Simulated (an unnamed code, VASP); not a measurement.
**TiH in VASP and in the unnamed code**

File INCAR:

```
SYSTEM = TiH
ALGO = Normal
EDIFF = 1E-6
ENCUT = 500
GGA = PE
ISIF = 2
ISMEAR = -1
IVDW = 12
LASPH = .True.
LCHARG = .False.
LDAU = .True.
LDAUJ = 0 0
LDAUL = 2 -1
LDAUPRINT = 1
LDAUTYPE = 2
LDAUU = 3 0
LMAXMIX = 4
LREAL = .False.
LWAVE = .False.
NELM = 100
PREC = Accurate
SIGMA = 0.1
```

File KPOINTS:

```
k-points
0
Gamma
  11 11 5
  0 0 0
```

The input POSCAR:

```
TiH
1.0
    2.8408570000      0.0311290000      0.0081090000
   -1.3934700000      2.4793700000      0.0338930000
    0.0148320000      0.0801450000      5.3270760000
Ti H
2 2
Direct
    0.0000000000      0.0000000000      0.5000000000
    0.0000000000      0.0000000000      0.0000000000
    0.3333333333      0.6666666667      0.2500000000
    0.6666666667      0.3333333333      0.7500000000
```

The input KPOINTS_OPT:

```
path XGY,LGZ,NGM,RG
10
line-mode
reciprocal
 0.5000000000  0.0000000000  0.0000000000  X
 0.0000000000  0.0000000000  0.0000000000  G

 0.0000000000  0.0000000000  0.0000000000  G
 0.0000000000  0.0000000000  0.5000000000  Y

 0.5000000000  0.0000000000  0.5000000000  L
 0.0000000000  0.0000000000  0.0000000000  G

 0.0000000000  0.0000000000  0.0000000000  G
 0.0000000000 -0.5000000000 -0.5000000000  Z

 0.5000000000 -0.5000000000 -0.5000000000  N
 0.0000000000  0.0000000000  0.0000000000  G

 0.0000000000  0.0000000000  0.0000000000  G
 0.0000000000 -0.5000000000  0.0000000000  M

 0.5000000000 -0.5000000000  0.0000000000  R
 0.0000000000  0.0000000000  0.0000000000  G
```

File input.yaml:

```yaml
crystal:
  lattice:
    - [2.840857, 0.031129, 0.008109]
    - [-1.39347, 2.47937, 0.033893]
    - [0.014832, 0.080145, 5.327076]
  atoms:
    - { symbol: Ti, position: [0.0, 0.0, 0.5] }
    - { symbol: Ti, position: [0.0, 0.0, 0.0] }
    - { symbol: H, position: [0.3333333333, 0.6666666667, 0.25] }
    - { symbol: H, position: [0.6666666667, 0.3333333333, 0.75] }
hamiltonian:
  xc: pbe
  pseudopotentials: { kind: paw }
  dispersion: d3bj
  hubbard: { sites: [{ species: Ti, l: d, u_eff: 3.0 }] }
kpoints:
  mp_grid: { grid: [11, 11, 5] }
  band_path:
    path:
      - [[0.5, 0.0, 0.0], [0.0, 0.0, 0.0], [0.0, 0.0, 0.5]]
      - [[0.5, 0.0, 0.5], [0.0, 0.0, 0.0], [0.0, -0.5, -0.5]]
      - [[0.5, -0.5, -0.5], [0.0, 0.0, 0.0], [0.0, -0.5, 0.0]]
      - [[0.5, -0.5, 0.0], [0.0, 0.0, 0.0]]
    npoints: 14
scf:
  occupations: { method: fermi_dirac, width: 0.1 }
  n_extra_bands: 10
output:
  forces: true
  stress: true
  eigenvalues: true
  fatbands: true
  write_density: true
  write_potential: true
  elf: true
  volumetric_format: npy
```

Change from the starting cell: cell strained at random at fixed volume.

Alike in both runs: task band structure; functional PBE; dispersion D3(BJ); k mesh 11 × 11 × 5; occupations fermi-dirac, width 0.1 eV; no spin polarisation; Hubbard terms Ti d U = 3 eV.

```csv
,VASP,unnamed code
version,VASP 6.6.1,unnamed code
potentials or method,"VASP PAW PBE potentials, release 54 (Ti, H)",unnamed-code PAW
plane-wave cutoff (eV),500,420
valence electrons in the cell,10,26
```

|  | VASP | unnamed code | unnamed code less VASP |
| --- | --- | --- | --- |
| gap on the k mesh at the Fermi level (eV) | none | none | - |
| pressure (GPa) | 2.8 | -0.8 | -3.51 |
| largest component of the traceless stress (GPa) | 3.08 | 2.01 | -1.071 |
| rms of the force components (eV/Å) | 0.009 | 0.007 | -0.0028 |
| dispersion energy (meV/atom) | -369.7 | -369.8 | -0.10 |

The programs project onto different local orbitals, so the same U acts differently. Atom by atom the forces differ by 0.003 eV/Å (rms over components). A gap of «none» marks a metal or a gap that the smearing closes. The two sets of potentials don't hold the same shells in valence.

Caveats: U without spin polarisation on a metal has little footing; pairwise dispersion overbinds metals, which lowers pressure and volume; the U is typed as a test and isn't derived for this compound.

Time and hardware:

- unnamed code: 12 s of wall time on 2 threads of an Arm Neoverse V2, started by `dft run input.yaml --threads 2 --pin off --max-ram 5632MiB --backend cpu --events-out ev --progress --plain --runs-dir out`.

Each time is that of a single run on a host shared with other jobs, which can slow it. A time includes anything else that the run computed. The unnamed code was a development build. These times show the scale of the cost.
